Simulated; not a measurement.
Input of a run:

File input.yaml:

```yaml
crystal:
  lattice:
    - [-1.374, 1.9575, 4.119]
    - [1.374, -1.9575, 4.119]
    - [1.374, 1.9575, -4.119]
  atoms:
    - { symbol: Pt, position: [0.353, 0.353, 0.0] }
    - { symbol: Pt, position: [0.647, 0.647, 0.0] }
    - { symbol: Mo, position: [0.0, 0.0, 0.0] }
kpoints:
  mp_grid: { grid: [12, 12, 12] }
scf:
  occupations: { method: fermi_dirac, width: 0.05 }
hamiltonian:
  xc: pbesol
  pseudopotentials: { kind: all_electron, lapw: { basis_error: 0.002 } }
output:
  forces: true
  stress: true
relax:
  f_tol: 0.02
  max_steps: 60
  cell: { p_target: 10 }
```

Potentials or basis: all-electron LAPW, scalar-relativistic.

The run is started by

```sh
$ dft run input.yaml --threads 2 --pin off --max-ram 8192MiB --backend cpu --events-out ev --progress --plain --runs-dir out
```

Question: Estimate the relaxed cell.

Answer: a = 4.728 Å, b = 4.728 Å, c = 4.728 Å, α = 146.54°, β = 131.46°, γ = 60.24°.

Question: Estimate the space group after relaxing (to 0.05 Å).

Answer: Immm (No. 71).

Final structure:
```yaml
crystal:
  lattice:
    - [-1.36100, 1.94349, 4.09012]
    - [1.36100, -1.94349, 4.09012]
    - [1.36100, 1.94349, -4.09012]
  atoms:
    - { symbol: Pt, position: [0.33639, 0.33639, 0.00000] }
    - { symbol: Pt, position: [0.66361, 0.66361, 0.00000] }
    - { symbol: Mo, position: [0.00000, 0.00000, 0.00000] }
```

Spin-orbit coupling is left out, which matters for the levels of Pt.

Run time: the PBEsol cell relaxation behind this (3 atoms in its input) took 13 min (wall time) on 2 threads of Arm Neoverse V2, with a peak memory of 2.2 GiB. The host was shared, and the program was a development build.
